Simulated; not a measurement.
# La3Ni2B2N3: the cost of one run

Computed with an electronic-structure code (reference: DFT r2SCAN, plane waves, PAW, scalar-relativistic, no spin polarisation, unless a step's input says otherwise).

1 further run of the same task is left out (it didn't finish).

## 1. The starting structure

Symmetry: I4/mmm, No. 139, tetragonal system. The conventional cell has a = 3.750 Å, b = 3.750 Å, c = 20.673 Å, α = 90.00°, β = 90.00°, γ = 90.00°. Around La (site symmetry 4mm) lie 5 N at 2.65 to 2.68 Å and 4 B at 2.97 Å. Ni (site symmetry -4m2) has 4 B at 2.21 Å as nearest neighbours. Around N (site symmetry 4mm) lie 1 B at 1.44 Å. La (site symmetry 4/mmm) has 6 N at 2.57 to 2.65 Å as nearest neighbours. N (site symmetry 4/mmm) is surrounded by 6 La at 2.65 to 2.68 Å. B (site symmetry 4mm) has 1 N at 1.44 Å as nearest neighbours.

Coordinates:

```
CELL_PARAMETERS angstrom
-1.87478 1.87478 10.33656
1.87478 -1.87478 10.33656
1.87478 1.87478 -10.33656
ATOMIC_POSITIONS crystal
La 0.37054 0.37054 0.00000
La 0.62946 0.62946 0.00000
Ni 0.25000 0.75000 0.50000
Ni 0.75000 0.25000 0.50000
N 0.12420 0.12420 0.00000
N 0.87580 0.87580 0.00000
La 0.00000 0.00000 0.00000
N 0.50000 0.50000 0.00000
B 0.19370 0.19370 0.00000
B 0.80630 0.80630 0.00000
```

## 2. Baseline

File input.yaml:

```yaml
crystal:
  lattice:
    - [-1.87478154, 1.87478154, 10.33655862]
    - [1.87478154, -1.87478154, 10.33655862]
    - [1.87478154, 1.87478154, -10.33655862]
  atoms:
    - { symbol: La, position: [0.37054, 0.37054, 0.0] }
    - { symbol: La, position: [0.62946, 0.62946, 0.0] }
    - { symbol: Ni, position: [0.25, 0.75, 0.5] }
    - { symbol: Ni, position: [0.75, 0.25, 0.5] }
    - { symbol: "N", position: [0.1242, 0.1242, 0.0] }
    - { symbol: "N", position: [0.8758, 0.8758, 0.0] }
    - { symbol: La, position: [0.0, 0.0, 0.0] }
    - { symbol: "N", position: [0.5, 0.5, 0.0] }
    - { symbol: B, position: [0.1937, 0.1937, 0.0] }
    - { symbol: B, position: [0.8063, 0.8063, 0.0] }
  symmetry: { tolerance: 0.0003 }
kpoints:
  mp_grid: { grid: [7, 7, 7], shift: [0, 0, 0] }
magnetization:
  spin_polarized: false
scf:
  occupations: { method: fermi_dirac }
hamiltonian:
  pseudopotentials: { kind: paw }
  xc: r2scan
basis:
  ecutwfc: 500
output:
  forces: true
  stress: true
  eigenvalues: true
```

The run is started by

```sh
> dft run input.yaml --threads 1 --pin off --max-ram 2560MiB --backend cpu --events-out ev --progress --plain --runs-dir out
```

What time and memory should one allow on 1 thread of an x86-64 CPU, shared host?

About 37 s, with a peak of 0.92 GiB.
